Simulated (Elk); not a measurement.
**Cu L3-edge absorption of GdCu**

```
Gd Cu
1.0
     3.50200    0.00000    0.00000
     0.00000    3.50200    0.00000
     0.00000    0.00000    3.50200
Gd Cu
1 1
Direct
  0.50000 0.50000 0.50000
  0.00000 0.00000 0.00000
```

Atoms are numbered in the order listed.

The cell is COD entry 2310294, as deposited and not checked against the literature; nothing was relaxed.

Semilocal functionals without a Hubbard term describe localised f shells poorly; where the shell is localised, the real material differs.

Runs of this kind can end on a higher state of the open shell or of the magnetic order, so this needn't be the ground state of the method.

These are results of DFT, PBE, all-electron APW+lo, Dirac cores, scalar-relativistic bands with second-variational spin-orbit coupling (Elk 11.2.3 with local patches), not measurements.

Numerical set-up: a Γ-centred 9×9×9 k mesh, Fermi–Dirac smearing of 0.272 eV, R·Kmax = 8 on the mean sphere radius, lmax = 10, spin-polarised from start moments Gd1 up, magnetisation along z, ending with a spin moment of 7.06 μB in the cell; no run of a second program bears this one out, and levels, gaps and moments can depend on Elk's basis and start; Elk's second-variational spin–orbit coupling lacks p1/2 local orbitals, so p splittings of heavy atoms come out low, by 10 to 20 %.

The Cu 2p shell is put among the bands by a local orbital, and Im ε is summed over dipole transitions between independent particles: no core hole and no many-body shifts, Lorentzian width 0.27 eV, then smoothed by a Gaussian of σ = 0.45 eV. The mean is that of the xx, yy and zz components. Energies count from the threshold (the core level to the lowest empty state), 908 eV on the Kohn–Sham scale; measured edges lie higher. Transitions from the deeper spin–orbit partner start 20.2 eV higher and lie outside the range shown. Heights depend on the basis, and the smearing of the occupations adds weight just under the threshold. Peak positions grow less certain, by 1 to 2 eV, past some 12 eV over an onset, and fine ripples come from the finite k mesh.

Intensity scaled to 100 at the maximum of the mean:

```
E − threshold (eV)  mean
              -1.4    10
              -0.2    55
               1.0    99
               2.2    65
               3.4    73
               4.6    64
               5.8    35
               7.0    24
               8.1    29
               9.3    45
              10.5    59
              11.7    51
              12.9    50
              14.1    48
              15.3    48
              16.5    55
              17.7    47
```

Question: List the distinct peaks of the mean spectrum (prominence of 5 units or more within this range), on the full energy grid.

Answer: 0.8 eV (100), 3.6 eV (74), 10.5 eV (59), 16.3 eV (55).

The Elk run behind this (2 atoms in its input) took 12 min (wall time) on one thread (processor not recorded).
